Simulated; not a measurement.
# CsCl: one atom moved along a line

Level of theory: DFT r2SCAN, scalar-relativistic, plane waves, PAW. The runs took a 500 eV cutoff, a Γ-centred 4×4×4 mesh and Gaussian smearing (0.05 eV). Spin–orbit coupling is left out, which matters for the heavy elements here. No spin polarisation. Energies are free energies at this smearing, counted from the undisturbed cell; pressure is positive in compression.

Reference structure (relaxed at this level; this rock-salt form isn't the usual structure):

```xyz
8
Lattice="7.0139 0.0000 0.0000 0.0000 -7.0139 0.0000 0.0000 0.0000 -7.0139" Properties=species:S:1:pos:R:3 pbc="T T T"
Cs    0.0000    0.0000    0.0000
Cs    3.5069   -3.5069    0.0000
Cs    3.5069    0.0000   -3.5069
Cs    0.0000   -3.5069   -3.5069
Cl    3.5069    0.0000    0.0000
Cl    0.0000   -3.5069    0.0000
Cl    0.0000    0.0000   -3.5069
Cl    3.5069   -3.5069   -3.5069
```

Atom 5 (Cl) is moved by x along the Cartesian unit vector (1.000, 0.000, 0.000); the cell and all other atoms stay fixed.

```
  x (Å)  ΔE (meV/cell)
-0.2000           24.0
-0.0667            2.6
 0.0000            0.0
 0.0333            0.6
 0.1000            5.8
 0.1333           10.4
 0.1667           16.4
```

**Question.** Predict the gap on the mesh (eV) at each point.

**Answer.**
| x (Å) | gap on the mesh (eV) |
| --- | --- |
| -0.2000 | 5.47 |
| -0.0667 | 5.47 |
| 0.0000 | 5.47 |
| 0.0333 | 5.47 |
| 0.1000 | 5.47 |
| 0.1333 | 5.47 |
| 0.1667 | 5.47 |

Run times: 7 of the runs behind this (r2SCAN single point; inputs of 8 atoms) took 26 to 50 s of wall time each (median 50 s), on one thread (processor not recorded). The program was a development build.
